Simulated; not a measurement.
YbAg: frozen-core PAW against all-electron methods

```
Yb Ag
1.0
     3.67870    0.00000    0.00000
     0.00000    3.67870    0.00000
     0.00000    0.00000    3.67870
Yb Ag
1 1
Direct
  0.50000 0.50000 0.50000
  0.00000 0.00000 0.00000
```

Atom numbers follow the list: Yb1, Ag2.

The cell is COD entry 2310067, as deposited and not checked against the literature; nothing was relaxed.

Semilocal functionals without a Hubbard term describe localised f shells poorly; where the shell is localised, the real material differs.

Spin–orbit coupling is left out, though it moves levels of the heavy atoms by tenths of an eV or more.

All numbers are computed: DFT, PBE, PAW with the program's default frozen-core files, scalar-relativistic; DFT, PBE, all-electron LAPW, scalar-relativistic.

For PAW: a Γ-centred 11×11×11 k mesh, Fermi–Dirac smearing of 0.05 eV, cutoff 420 eV, no spin polarisation. LAPW targets a basis error of 0.5 meV/atom. The runs share mesh, smearing and spin set-up. Plane-wave (PAW) pressures include the program's estimate of the Pulay term.

Stress and pressure are positive in compression.

Levels count from the Fermi level.

```
                      quantity     PAW    LAPW
                pressure (GPa)   -0.39   -0.38
highest filled level at Γ (eV)  -0.293  -0.293
  lowest empty level at Γ (eV)   1.818   1.819
highest filled level at R (eV)  -0.276  -0.277
  lowest empty level at R (eV)   2.457   2.455
highest filled level at M (eV)  -0.258  -0.258
  lowest empty level at M (eV)   0.684   0.684
```

PAW's pressure differs from the LAPW value by about 0.01 GPa or less.

Timing: of two timed runs behind this (inputs of 2 atoms), the shorter needed 18 s of wall time and the longer 40 s, on one thread (processor not recorded). Launch command: `dft run input.yaml --threads 1 --pin off --max-ram 3072MiB --backend cpu --events-out ev --progress --plain --runs-dir out`. The program was a development build.
